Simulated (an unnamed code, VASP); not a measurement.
# AlAu in VASP and in the unnamed code

INCAR

```
SYSTEM = AlAu
PREC = Accurate ; ENCUT = 520
EDIFF = 1E-6 ; ISMEAR = 0
SIGMA = 0.1 ; LREAL = Auto
LASPH = .True. ; NELM = 100
ALGO = Normal ; ISIF = 2
LWAVE = .False. ; LCHARG = .True.
LDIPOL = .True. ; IDIPOL = 3
DIPOL = 0.5 0.5 0.500 ; GGA = PE
LELF = .True. ; LVHAR = .True.
LVACPOTAV = .True. ; NBANDS = 70
```

KPOINTS

```
Automatic mesh
0
Gamma
  10 6 1
  0 0 0
```

File POSCAR:

```
AlAu
1.0
    3.4237932593      0.0000000000      0.0000000000
    0.0000000000      6.4098885789      0.0000000000
    0.0000000000      0.0000000000     26.8537911297
Al Au
8 8
Direct
    0.7500000000      0.3553215380      0.2792901741
    0.7500000000      0.8687335108      0.3677580608
    0.2500000000      0.2300562639      0.3934330874
    0.2500000000      0.7434682366      0.4819009741
    0.7500000000      0.3882514629      0.5180990259
    0.7500000000      0.9016634357      0.6065669126
    0.2500000000      0.2629861888      0.6322419392
    0.2500000000      0.7763981615      0.7207098259
    0.2500000000      0.0382338551      0.3061830103
    0.2500000000      0.5620540293      0.3349275151
    0.7500000000      0.5367357453      0.4262636332
    0.7500000000      0.0605559195      0.4550081379
    0.2500000000      0.0711637800      0.5449918621
    0.2500000000      0.5949839542      0.5737363668
    0.7500000000      0.5696656702      0.6650724849
    0.7500000000      0.0934858444      0.6938169897
```

Input for the unnamed code:

```yaml
crystal:
  lattice:
    - [3.4237932593, 0.0, 0.0]
    - [0.0, 6.4098885789, 0.0]
    - [0.0, 0.0, 26.8537911297]
  atoms:
    - { symbol: Al, position: [0.75, 0.355321538, 0.2792901741] }
    - { symbol: Au, position: [0.25, 0.0382338551, 0.3061830103] }
    - { symbol: Au, position: [0.25, 0.5620540293, 0.3349275151] }
    - { symbol: Al, position: [0.75, 0.8687335108, 0.3677580608] }
    - { symbol: Al, position: [0.25, 0.2300562639, 0.3934330874] }
    - { symbol: Au, position: [0.75, 0.5367357453, 0.4262636332] }
    - { symbol: Au, position: [0.75, 0.0605559195, 0.4550081379] }
    - { symbol: Al, position: [0.25, 0.7434682366, 0.4819009741] }
    - { symbol: Al, position: [0.75, 0.3882514629, 0.5180990259] }
    - { symbol: Au, position: [0.25, 0.07116378, 0.5449918621] }
    - { symbol: Au, position: [0.25, 0.5949839542, 0.5737363668] }
    - { symbol: Al, position: [0.75, 0.9016634357, 0.6065669126] }
    - { symbol: Al, position: [0.25, 0.2629861888, 0.6322419392] }
    - { symbol: Au, position: [0.75, 0.5696656702, 0.6650724849] }
    - { symbol: Au, position: [0.75, 0.0934858444, 0.6938169897] }
    - { symbol: Al, position: [0.25, 0.7763981615, 0.7207098259] }
basis:
  ecutwfc: 420
kpoints:
  mp_grid: { grid: [10, 6, 1] }
hamiltonian:
  xc: pbe
scf:
  occupations: { method: gaussian, width: 0.1 }
output:
  forces: true
  stress: true
  eigenvalues: true
  write_density: true
  write_potential: true
  elf: true
  volumetric_format: npy
efield:
  axis: 3
  dipole_correction: true
  ramp_width: 0.04
```

Alike in both runs: task single point; functional PBE; k mesh 10 × 6 × 1; occupations gaussian, width 0.1 eV; no spin polarisation.

|  | VASP | unnamed code |
| --- | --- | --- |
| version | VASP 6.6.1 | unnamed code |
| potentials or method | VASP PAW PBE potentials, release 64 (Al, Au) | scalar-relativistic, plane waves, PAW |
| plane-wave cutoff (eV) | 520 | 420 |
| valence electrons in the cell | 112 | 176 |

```csv
,VASP,unnamed code,unnamed code less VASP
gap on the k mesh at the Fermi level (eV),none,none,-
rms of the force components (eV/Å),0.200,0.199,-0.0013
"work function, face that differs most (eV)",4.15,4.15,0.000
```

A gap of «none» marks a metal or a gap that the smearing closes. The functional is the same, so the differences come from potentials, cutoffs and numerics. The two sets of potentials don't hold the same shells in valence. The unnamed code warned: «xc_potential_rough_in_thin_density».

The runs have no spin-orbit coupling, so splittings on Au are missing.

Time and hardware:

|  | VASP | unnamed code |
| --- | --- | --- |
| wall time | not given | 25 s |
| run on | 1 core | 4 threads |
| processor | AMD EPYC 7R43 (Zen 3) | Intel Xeon 6975P-C (Granite Rapids) |
| launch command | `mpirun -np 1 vasp_std > vasp.out` | `dft run input.yaml --threads 4 --pin off --max-ram 7168MiB --backend cpu --events-out ev --progress --plain --runs-dir out` |

Each time is that of a single run on a host shared with other jobs, which can slow it. A time includes anything else that the run computed. The unnamed code was a development build. These times show the scale of the cost.
